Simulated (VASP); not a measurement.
## AgO: single point with PBE

Crystal: AgO.

```
Ag O
1.0
     0.00000    2.42922    2.42922
     2.42922    0.00000    2.42922
     2.42922    2.42922    0.00000
Ag O
1 1
Direct
  0.00000 0.00000 0.00000
  0.25000 0.25000 0.25000
```

```yaml
Program: VASP 6.6.1
Task: single point
Functional: PBE
Potentials_or_basis: VASP PAW PBE potentials, release 64 (Ag, O)
Cutoff: 520 eV
k_mesh: 8 × 8 × 8
Occupations: fermi-dirac, width 0.02 eV
Spin: no spin polarisation
```

```yaml
Pressure: 13.4 GPa
Band_gap_on_the_k_mesh: none (metal or under the smearing width)
```

Levels at points of the mesh, in eV from the Fermi level:
| k point | band 7 | band 8 | band 9 | band 10 | band 11 | band 12 |
| --- | --- | --- | --- | --- | --- | --- |
| (0.00, 0.00, 0.00) | 0.34 | 0.87 | 0.87 | 0.87 | 14.08 | 14.08 |
| (0.50, 0.00, 0.00) | -2.79 | -0.04 | -0.04 | 5.53 | 6.98 | 13.95 |
| (0.50, 0.50, 0.00) | -1.83 | -1.39 | -1.39 | 6.09 | 9.04 | 11.62 |

Wall time 17 s on 1 thread of Intel(R) Xeon(R) Platinum 8488C (Sapphire Rapids) (shared host), peak memory 0.15 GiB.

Caveat: an odd number of electrons without spin polarisation forces a metal; a magnetic or distorted state may lie lower.
